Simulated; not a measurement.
# Structures of B2W: which is lowest?

Plane-wave DFT with scalar-relativistic PAW potentials, cutoff 420 eV, Γ-centred meshes chosen by cell and gap, Gaussian smearing with energies taken to zero width. Every cell was relaxed (cell and atoms) in a run of its own, within the symmetry of its start. Functional: PBE.

Relaxed structures (starts from databases or built by putting these elements on another compound's sites):
A. P6/mmm, 3 atoms in the computed cell, a = 3.020 Å, c = 3.366 Å; sites (symmetry × multiplicity) B -6m2 × 2, W 6/mmm × 1; start: database
B. I4/mmm, 3 atoms in the computed cell, a = 2.759 Å, c = 7.497 Å; sites (symmetry × multiplicity) B 4mm × 4, W 4/mmm × 2; start: built

Problem. Rank them by energy. Could pressure change the order?

Solution.
```tsv
structure	group	E − E(lowest) (meV/atom)	V (Å³/atom)	gap on mesh (eV)
A	P6/mmm	0.0	8.86	0.00
B	I4/mmm	592	9.51	0.00
```

A is lowest, 592 meV/atom under B. The lowest is also the densest of these, so pressure wouldn't bring one of the others in at first order. Other structures may lie lower than all of these, and vibrations aren't counted.

Spin-orbit coupling is left out, which matters for the bands of heavy elements.

Time and hardware: of two timed runs behind this (PBE cell relaxation; inputs of 3 atoms), the shorter took 32 s of wall time and the longer 1.7 min, on one thread of Arm Neoverse V1 (where recorded). Some hosts were shared with other jobs. The program was a development build.
